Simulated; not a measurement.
An input and the part of its output that reports the observables at the nuclei.

The start is a COD entry.

```yaml
crystal:
  lattice:
    - [-4.686, 4.686, 4.686]
    - [4.686, -4.686, 4.686]
    - [4.686, 4.686, -4.686]
  atoms:
    - { symbol: Th, position: [0.25, 0.625, 0.375] }
    - { symbol: Th, position: [0.375, 0.25, 0.625] }
    - { symbol: Th, position: [0.75, 0.875, 0.125] }
    - { symbol: Th, position: [0.125, 0.75, 0.875] }
    - { symbol: Th, position: [0.625, 0.375, 0.25] }
    - { symbol: Th, position: [0.875, 0.125, 0.75] }
    - { symbol: Sb, position: [0.1666, 0.1666, 0.1666] }
    - { symbol: Sb, position: [0.8334, 0.5, 0.0] }
    - { symbol: Sb, position: [0.5, 0.0, 0.3334] }
    - { symbol: Sb, position: [0.0, 0.8334, 0.5] }
    - { symbol: Sb, position: [0.3334, 0.5, 0.0] }
    - { symbol: Sb, position: [0.6666, 0.6666, 0.6666] }
    - { symbol: Sb, position: [0.0, 0.3334, 0.5] }
    - { symbol: Sb, position: [0.5, 0.0, 0.8334] }
kpoints:
  mp_grid: { grid: [4, 4, 4] }
scf:
  occupations: { method: fermi_dirac, width: 0.02 }
hamiltonian:
  xc: r2scan
  pseudopotentials: { kind: paw }
output:
  forces: true
  stress: true
  populations: true
  efg: { quadrupole_moments_barn: { Sb: -0.543 }, contact_densities: true }
relax:
  f_tol: 0.02
  max_steps: 60
```

```sh
dft run input.yaml --threads 1 --pin off --max-ram 3072MiB --backend cpu --events-out ev --progress --plain --runs-dir out
```

The run relaxes the ions first, and the block belongs to the relaxed positions.

Of the output, the block on the nuclei alone is shown; the set-up, the SCF iterations, energies, forces and stress are cut. One atom of each set with nearly equal values is shown.

```
--- PAW observables at the nuclei: V_zz in 10²¹ V/m², potentials from the cell's mean, atoms counted from 1 ---
  atom   1  Th V_zz =    +1.814934   η = 0.0000   by run symmetry: allowed
            electrostatic potential = -20417.466951 V   contact ρ = 31061837.782753 e/Å³
  atom   7  Sb V_zz =    -3.148911   η = 0.0000   by run symmetry: allowed   C_q = +41.3442 MHz
            electrostatic potential = -8415.968028 V   contact ρ = 1349212.180090 e/Å³
```

The relaxation (3 steps) took 4.4 min of wall time (4.4 min of CPU time) and 1.7 GiB at its peak, on 1 thread of Arm Neoverse V2 (aarch64; 8 cores open to the job, memory cap 3.0 GiB, no GPU), a shared host with a load of 0.4 a core.

Spin–orbit coupling is left out, which shifts gradients on Th by tens of per cent. With these PAW files V_zz is typically within 2 to 3 % of all-electron values, but misses above 10 % occur on Sb. With a gap of 0.2 eV on this mesh, the gradients can still move by some per cent as the k-mesh gets denser.
